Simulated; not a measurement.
## ³³S NMR of the central transition in AlHSO5

Cell: a computed structure from the Materials Project (it need not be an observed phase), atoms as given.

```cif
data_AlHSO5
_symmetry_space_group_name_H-M 'C2/c'
_symmetry_Int_Tables_number 15
_cell_length_a 7.1572
_cell_length_b 7.2549
_cell_length_c 7.0754
_cell_angle_alpha 90.000
_cell_angle_beta 118.998
_cell_angle_gamma 90.000
loop_
_atom_site_label
_atom_site_type_symbol
_atom_site_symmetry_multiplicity
_atom_site_Wyckoff_symbol
_atom_site_fract_x
_atom_site_fract_y
_atom_site_fract_z
Al Al 4 b 0.5000 0.0000 0.0000
H H 4 e 0.5000 0.7806 0.2500
S S 4 e 0.5000 0.3691 0.2500
O7 O 8 f 0.1873 0.9920 0.3495
O11 O 8 f 0.5095 0.2510 0.0834
O15 O 4 e 0.5000 0.9152 0.2500
```

One atom of each set is listed; the run and its k-mesh use a cell of 16 atoms with edges of 5.10, 5.10, 7.08 Å.

All values are calculated (DFT, r2SCAN, plane waves and PAW, scalar-relativistic, 500 eV cutoff, Γ-centred 5×5×4 k-points, Fermi–Dirac smearing 0.02 eV), not measured.

³³S has I = 3/2 and Q = -69.40 mb (Pyykkö 2018); at 35.2 T its Larmor frequency is ν₀ = 115.2 MHz. Only the quadrupole interaction is simulated: positions count from each site's isotropic chemical shift, and J coupling is left out, as are shift anisotropy and dipolar coupling, which fast spinning averages.

Q: Give C_Q, η, the quadrupolar product P_Q = |C_Q|(1 + η²/3)^½, the second-order isotropic shift and the breadth of the pattern (fast magic-angle spinning) for each S site.

A: 

| site | first shell | C_Q (MHz) | η | P_Q (MHz) | δ_QIS (ppm) | breadth (kHz) |
| --- | --- | --- | --- | --- | --- | --- |
| S | 4 O at 1.47–1.49 Å | -2.34 | 0.92 | 2.65 | -13.2 | 3.38 |

δ_QIS = −(ν_Q²/30ν₀²)[I(I+1) − 3/4](1 + η²/3) × 10⁶ ppm with ν_Q = 3|C_Q|/[2I(2I−1)]; it falls as 1/B₀² in ppm, and the breadth as 1/B₀ in kHz.

At this cell the r2SCAN pressure is -5 GPa, so with r2SCAN the cell would shrink if it were relaxed. The entry's cell may itself be off. The largest force is 0.5 eV/Å, so the atoms aren't at the calculated equilibrium and relaxing them would move these values.

Cost: the run behind this (16 atoms in its input) took 44 s of wall time on one thread of Arm Neoverse V2. Command: `dft run input.yaml --threads 1 --pin off --max-ram 2560MiB --backend cpu --events-out ev --progress --plain --runs-dir out`. The host was shared with other jobs. The program was a development build.
